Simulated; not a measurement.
What does this script print? It uses the Python package of the program (0.2.0).

The script, `fdcheck_taru.py`:
```python
"""Forces and pressure of TaRu against finite differences of the energy, distorted."""

import argparse
import warnings

import dft as az
import numpy as np

parser = argparse.ArgumentParser(description="Forces and pressure of TaRu against finite differences of the energy, distorted.")
parser.add_argument("--functional", required=True, help="exchange-correlation functional")
parser.add_argument("--filling", default="fermi_dirac", help="how the bands are filled")
parser.add_argument("--sigma", type=float, required=True, help="smearing width (eV)")
parser.add_argument("--cutoff", type=float, required=True, help="plane-wave cutoff (eV)")
parser.add_argument("--kgrid", type=int, nargs=3, default=[6, 7, 6], help="k-point sampling")
parser.add_argument("--tolerance", type=float, required=True, help="SCF tolerance (eV)")
args = parser.parse_args()

VECTORS = np.array([
    [3.07586, -0.01091, -0.00337],
    [-0.01091, 3.02848, -0.02674],
    [-0.00375, -0.02968, 3.4465],
])
SITES = [
    ("Ta", (0.48317, 0.47177, 0.48446)),
    ("Ru", (0.00858, 0.97316, 0.01096)),
]


def crystal_on(cell):
    crystal = az.Crystal(lattice=az.Lattice.of(cell))
    for symbol, position in SITES:
        crystal = crystal.atom(symbol, position)
    return crystal


def main() -> None:
    warnings.simplefilter("ignore", az.DeckWarning)

    def solve(crystal):
        return (
            crystal.calculation()
            .functional(args.functional)
            .occupations(args.filling, width=args.sigma)
            .basis(args.cutoff, xc_grid=2)
            .kpoints(*args.kgrid)
            .scf(tolerance=args.tolerance)
            .forces()
            .stress()
            .run(threads=1)
        ).report


    centre = solve(crystal_on(VECTORS))
    start = crystal_on(VECTORS)
    # central difference: F = -(E(+h) - E(-h)) / 2h
    print(f"force on atom 1 along y: analytic {centre['forces_ev_ang'][1][1]:.4f} eV/A")
    for h in (0.004, 0.016):
        shift = np.eye(3)[1] * h @ np.linalg.inv(VECTORS)
        plus, minus = (solve(start.move(1, to=np.array(SITES[1][1]) + sign * shift))["lagrangian_ev"] for sign in (1, -1))
        print(f"  step {h} A: numerical {-(plus - minus) / (2 * h):.4f} eV/A")
    # P = -dF/dV; the difference feels the change of the plane-wave count with the cell
    volume = abs(np.linalg.det(VECTORS))
    larger, smaller = (solve(crystal_on(VECTORS * (1 + sign * 0.005) ** (1 / 3)))["lagrangian_ev"] for sign in (1, -1))
    numerical = -(larger - smaller) / (0.01 * volume) * 160.21766
    print(f"pressure: analytic {np.trace(centre['stress_gpa']) / 3:.3f}, numerical {numerical:.3f} GPa")


if __name__ == "__main__":
    main()
```

```console
$ python fdcheck_taru.py --functional pbe --sigma 0.15 --cutoff 540.0 --tolerance 1e-09
force on atom 1 along y: analytic -0.0466 eV/A
  step 0.004 A: numerical -0.0466 eV/A
  step 0.016 A: numerical -0.0466 eV/A
pressure: analytic 0.446, numerical 0.451 GPa
```

Caveats:
- The mesh is modest for a metal, so energies can be off by several to tens of meV an atom and pressures by half a GPa or more; differences at equal mesh fare better.
- A Fermi-Dirac width this large means warm electrons, whose thermal share enters the free energy.
- The program warned that this SCF threshold is loose for forces or stresses.
- Pressure is positive in compression.
- Spin-orbit coupling, which matters for elements this heavy, is left out.
- The cell is a database structure, distorted on purpose.
- The central difference errs as the square of the step, so the shorter step is the fairer test; what remains comes from the finite grid and the SCF threshold.
- The script silences the warnings on its input, which a real study should read.
- Wall time of the script: 51 s on 1 thread of Arm Neoverse V2, on a shared host, peak memory 0.48 GiB.
